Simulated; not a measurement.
## LiO under changes of volume

One of the cells (7.608 Å³/atom); the others are scaled copies at fixed shape and fractional positions:

```
O Li
1.0
     2.67161    0.00000    0.00000
     0.00000    2.67161    0.00000
     0.00000    0.00000    2.13188
O Li
1 1
Direct
  0.50000 0.50000 0.50000
  0.00000 0.00000 0.00000
```

The cell comes from a database or a generator and needn't be the stable form of this composition.

```yaml
Program: an electronic-structure code
Functional: r2SCAN
Potentials_or_basis: all-electron LAPW, scalar-relativistic
Cutoff: 301 eV (chosen from the basis error)
Basis_error_allowed: 0.001 eV/atom
k_mesh: 10 × 10 × 12
Occupations: fermi-dirac, width 0.05 eV
Spin: no spin polarisation
```

```tsv
volume (Å³/atom)	energy over the lowest point (meV/atom)	pressure (GPa)
7.152	0.00	0.2
7.304	0.92	-2.0
7.456	?	?
7.608	8.52	-5.7
7.760	14.80	-7.3
7.912	22.52	-8.8
8.065	31.51	-10.0
```

Q: What does the run at 7.456 Å³/atom give?

A: Energy over the lowest point 3.83 meV/atom; pressure -4.0 GPa.

Worked out: A Birch-Murnaghan fit of order 3 (a polynomial in V^(-2/3)) to the other rows has its minimum at 7.16 Å³/atom with B0 = V·E''(V) = 111 GPa and B' = 4.5 at fixed shape and positions, which overstates the stiffness. It gives 3.83 meV/atom at 7.456 Å³/atom, against the run's 3.83, and -dE/dV = -4.0 GPa, against -4.0.

Energies are extrapolated to zero smearing.

Caveats: an odd number of electrons without spin polarisation forces a metal; a magnetic or distorted state may lie lower.

The runs don't all hold the same shells in valence.

Time and hardware: 7 timed runs behind this (r2SCAN single point; inputs of 2 atoms) needed 60 to 77 s of wall time each (median 64 s), on one thread of Intel Xeon at 2.5 GHz (Skylake/Cascade Lake). Launch command: `dft run input.yaml --threads 1 --pin off --max-ram 3072MiB --backend cpu --events-out ev --progress --plain --runs-dir out`. The hosts were shared, so the times are rough. The program was a development build.
